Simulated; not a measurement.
## Gradients around a point defect in PbO with Te replacing O

Defect: Te replacing O, neutral cell, 32 atoms; a supercell of PbO (space group Pbcm) built from a structure deposited in the COD, with the ions relaxed around the defect (PBE).

Space group Cm (No. 8); a = 16.1088, b = 9.5056, c = 10.9808 Å, β = 132.97°.

```
site  Wyckoff  site symmetry       x       y       z
 Pb1       2a              m  0.2737  0.0000  0.6686
 Pb2       2a              m  0.7423  0.0000  0.6309
 Pb3       2a              m  0.2204  0.0000  0.0753
 Pb4       2a              m  0.2498  0.5000  0.1357
 Pb5       4b              1  0.5224  0.3067  0.3923
 Pb7       4b              1  0.5060  0.2450  0.8806
 Pb9       4b              1  0.2391  0.2487  0.8660
Pb11       4b              1  0.7412  0.7379  0.3595
Pb13       2a              m  0.5137  0.0000  0.1145
Pb14       2a              m  0.0116  0.0000  0.1183
Pb15       2a              m  0.0055  0.5000  0.6519
Pb16       2a              m  0.9945  0.0000  0.6293
  Te       2a              m  0.4846  0.0000  0.3504
 O18       2a              m  0.1129  0.0000  0.4021
 O19       2a              m  0.5652  0.0000  0.9119
 O20       2a              m  0.5188  0.5000  0.8609
 O21       4b              1  0.2046  0.2463  0.6253
 O23       4b              1  0.1951  0.2524  0.1114
 O25       4b              1  0.5543  0.2520  0.2171
 O27       4b              1  0.5520  0.2539  0.7251
 O29       2a              m  0.1827  0.0000  0.7600
 O30       2a              m  0.1957  0.5000  0.7893
 O31       2a              m  0.1951  0.0000  0.2513
 O32       2a              m  0.7041  0.0000  0.2949
```

One atom of each set is listed; the run and its k-mesh use a cell of 32 atoms with edges of 9.35, 9.35, 9.35 Å.

Computed with an electronic-structure code: DFT, PBE, plane waves and PAW, scalar-relativistic, 420 eV cutoff, Γ-centred 3×3×3 k-points, Fermi–Dirac smearing 0.01 eV.

Conventions: |V_zz| ≥ |V_yy| ≥ |V_xx|, η = (V_xx − V_yy)/V_zz, C_Q = eQV_zz/h.

Moments used: Q(17O) = -25.58 mb. A dash for C_Q marks nuclei without such a moment.

The last gradient column comes from a run on the pure host: its own cell of 8 atoms at the same lattice, PBE, 6×6×7 k-points, ions relaxed with PBE. Small differences can come from the two k-meshes.

Q: What gradients do the nuclei at and around the defect feel?

A: The run is not spin-polarised.

```tsv
site	atoms alike	distance (Å)	to the next image (Å)	V_zz (10²¹ V/m²)	η	C_Q (MHz)	V_zz (η) in the pure host
Te	1	0.00	9.35	4.84	0.20	–	O 3.14 (0.30)
Pb13	1	2.93	7.75	28.9	0.93	–	-34.9 (0.19)
Pb5	2	2.95	6.61	27.0	0.67	–	-34.9 (0.19)
Pb2	1	3.05	7.63	-25.3	0.42	–	-34.9 (0.19)
Pb15	1	3.09	7.76	-22.1	0.90	–	-34.9 (0.19)
Pb3	1	3.12	7.69	-32.2	0.47	–	-34.9 (0.19)
O25	2	3.37	6.47	2.44	0.31	-1.51	3.14 (0.30)
O30	1	3.53	6.57	3.07	0.94	-1.90	3.14 (0.30)
O21	2	3.59	6.34	2.88	0.34	-1.78	3.14 (0.30)
O20	1	5.50	6.30	-2.43	0.91	1.50	3.14 (0.30)
Pb7	2	5.88	6.06	-32.7	0.22	–	-34.9 (0.19)
```

The nearest sites are listed, then the nearest (where missing) and the farthest of each element: 11 of 24 sites, with |V_zz| up to 40.5 on the others.

Against the pure host, among the host's own atoms, the gradient tensor moves most on Pb3 at 3.12 Å, by 26.9 along its most changed direction (V_zz from -34.9 to -32.2); on Pb7, the farthest listed (5.88 Å), it moves by 6.33. On Pb13, Pb5 and O20 the largest value lies along another axis than in the host, so the two V_zz can't be compared directly.

The impurity has 6 Pb at 2.93–3.12 Å. It stands 1.0 Å off the host's site.

The defect repeats with the cell of 32 atoms, so it feels its images. Pb7 lies about as near to a second image as to the first, so V_zz and η there (zeros too) aren't those beside a lone defect. The relaxation keeps the site symmetry m of the start, so the impurity can move only within its mirror plane; a start off the site could end lower. Spin–orbit coupling is left out, which by the program's warning shifts gradients at and beside heavy atoms such as Pb by some per cent, and by up to a factor of two. The cell keeps the host's lattice, and with the defect in it the PBE pressure is 6 GPa. Where η is near 1 the sign of V_zz means little.

The relaxation (11 steps) took 7.8 min of wall time (30 min of CPU time) and 3.3 GiB at its peak, on 4 threads of Intel Xeon Processor @ 2.70GHz (x86_64; 62 cores open to the job, memory cap 8.0 GiB, no GPU), a shared host with a load of 0.9 a core.
